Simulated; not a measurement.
Crystal: AlAs.

```
As Al
1.0
     0.00000    2.64846    2.64846
     2.64846    0.00000    2.64846
     2.64846    2.64846    0.00000
As Al
1 1
Direct
  0.00000 0.00000 0.00000
  0.50000 0.50000 0.50000
```

Measurements of this composition are mostly on another form, of space group No. 216.

- Program: an electronic-structure code
- Task: relaxation of cell and atoms
- Functional: PBE
- Dispersion: D4
- Potentials or basis: built-in PAW
- Cutoff: 420 eV (not typed: the program's choice for these potentials)
- k mesh: 9 × 9 × 9
- Occupations: fermi-dirac, width 0.05 eV
- Spin: no spin polarisation

At the start: volume 18.58 Å³/atom.

How do energy, volume and symmetry change on relaxing?

It ends after 4 steps and the volume is 17.89 Å³/atom (-3.7 %); space group Fm-3m (No. 225, to 0.05 Å).

Step by step:
```tsv
step	energy change (eV)	largest force (eV/Å)	volume (Å³)
1	0.0000	0.0000	37.15
2	-0.0143	0.0000	35.58
3	-0.0145	0.0000	35.78
4	-0.0143	0.0000	35.78
```

Final structure:
```
CELL_PARAMETERS angstrom
0.00000 2.61545 2.61545
2.61545 0.00000 2.61545
2.61545 2.61545 0.00000
ATOMIC_POSITIONS crystal
As 0.00000 0.00000 0.00000
Al 0.50000 0.50000 0.50000
```

Caveat: the plane-wave basis is chosen anew once the cell has moved, so the energies of steps on either side of that aren't comparable; pairwise dispersion overbinds metals, which lowers pressure and volume.

The PBE+D4 cell relaxation behind this (2 atoms in its input) took 3.5 s (wall time) on 2 threads of Arm Neoverse V1, with a peak memory of 0.31 GiB. Command: `dft run input.yaml --threads 2 --pin off --max-ram 5632MiB --backend cpu --events-out ev --progress --plain --runs-dir out`. The host was shared, so the time is rough. The program was a development build.
